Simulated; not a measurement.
**SnPbS2: the band gap up the ladder of functionals**

The task here is to estimate one member of a computed series from the others.

Code: an electronic-structure code. PAW datasets, plane waves. The values are computed, spin-unpolarised, and not measurements.

## Starting point

The cell was relaxed beforehand with r2SCAN+rVV10.

Space group Pmc2_1 (No. 26), orthorhombic; a = 4.056 Å, b = 4.341 Å, c = 11.473 Å in the conventional setting, 25.25 Å³ an atom. Around Sn lie 3 S at 2.56–2.65 Å; around Pb lie 3 S at 2.80–2.81 Å; around S lie 2 Sn at 2.65 Å and 1 Pb at 2.81 Å; around S lie 1 Sn at 2.56 Å and 2 Pb at 2.80 Å.

The structure in full:

```cif
data_structure
_symmetry_space_group_name_H-M 'Pmc2_1'
_symmetry_Int_Tables_number 26
_cell_length_a 4.0559
_cell_length_b 4.3415
_cell_length_c 11.4732
_cell_angle_alpha 90.000
_cell_angle_beta 90.000
_cell_angle_gamma 90.000
_cell_volume 202.03
loop_
_atom_site_label
_atom_site_type_symbol
_atom_site_symmetry_multiplicity
_atom_site_Wyckoff_symbol
_atom_site_fract_x
_atom_site_fract_y
_atom_site_fract_z
_atom_site_occupancy
Sn1 Sn 2 b 0.50000 0.37702 0.37429 1
Pb1 Pb 2 a 0.00000 0.13659 0.61471 1
S1 S 2 a 0.00000 0.23355 0.85725 1
S2 S 2 b 0.50000 0.29527 0.15374 1
```

The first run:

The input, input.yaml:

```yaml
crystal:
  lattice:
    - [4.0559281885, 0.0, 0.0]
    - [0.0, 4.3414869393, 0.0]
    - [0.0, 0.0, 11.4731548939]
  atoms:
    - { symbol: Sn, position: [0.5, 0.3770174283, 0.374292091] }
    - { symbol: Sn, position: [0.5, 0.6229825717, 0.874292091] }
    - { symbol: Pb, position: [0.0, 0.136593073, 0.6147146168] }
    - { symbol: Pb, position: [0.0, 0.863406927, 0.1147146168] }
    - { symbol: S, position: [0.0, 0.2335536028, 0.8572498781] }
    - { symbol: S, position: [0.0, 0.7664463972, 0.3572498781] }
    - { symbol: S, position: [0.5, 0.2952712325, 0.153744414] }
    - { symbol: S, position: [0.5, 0.7047287675, 0.653744414] }
kpoints:
  mp_grid: { grid: [6, 6, 2] }
  band_path:
    path:
      - [[0.0, 0.0, 0.0], [0.5, 0.0, 0.0], [0.5, 0.5, 0.0], [0.0, 0.5, 0.0], [0.0, 0.0, 0.0], [0.0, 0.0, 0.5], [0.5, 0.0, 0.5], [0.5, 0.5, 0.5], [0.0, 0.5, 0.5], [0.0, 0.0, 0.5]]
      - [[0.5, 0.0, 0.0], [0.5, 0.0, 0.5]]
      - [[0.0, 0.5, 0.0], [0.0, 0.5, 0.5]]
      - [[0.5, 0.5, 0.0], [0.5, 0.5, 0.5]]
    npoints: 10
hamiltonian:
  xc: pbe
scf:
  occupations: { method: fermi_dirac, width: 0.02 }
  n_extra_bands: 6
output:
  forces: true
  stress: true
  eigenvalues: true
```

Started as:

```console
dft run input.yaml --threads 4 --pin off --max-ram 5529MiB --backend cpu --events-out ev --progress --plain --runs-dir out
```

Steps of the session up to this table: PBE band path; r2SCAN; HSE06 at the same geometry; PBE+SOC; PBE0 at the same geometry.

One of the session's tables, all rows but one given; the rest of the session is left out.

| level | gap (eV) |
| --- | --- |
| PBE | ? |
| r2SCAN | 1.02 |
| HSE06 | 1.18 |
| PBE+SOC | 0.44 |
| PBE0 | 1.72 |

**Question.** Estimate the row for PBE.

The run gave: gap (eV): 0.77. In the column «gap (eV)» it lies between PBE+SOC (0.44) and r2SCAN (1.02).

Meshes: PBE 6×6×2, r2SCAN 6×6×2, HSE06 4×4×2, PBE+SOC 6×6×2, PBE0 4×4×2

What this shows: PBE+SOC gives the least gap, 0.44 eV, and PBE0 the largest, 1.72 eV. PBE reaches 65 % of the HSE06 value, and r2SCAN 86 %. PBE0 lies 0.54 eV above HSE06, which differs from it by screening the long-range exchange.

Caveats from the session: Warnings in the runs' records: stress exchange threshold loose, stress scf threshold loose.

Timing: 5 timed runs behind this (inputs of 8 atoms) needed 20 s to 3.7 min of wall time each (median 98 s), on 4 threads of Arm Neoverse V1. Of these: r2SCAN single point, 20 s; PBE band structure, 27 s; HSE06 single point, 3.6 min; PBE0 single point, 3.7 min. Each time covers all that its run computed. The hosts were shared with other jobs. The program was a development build.
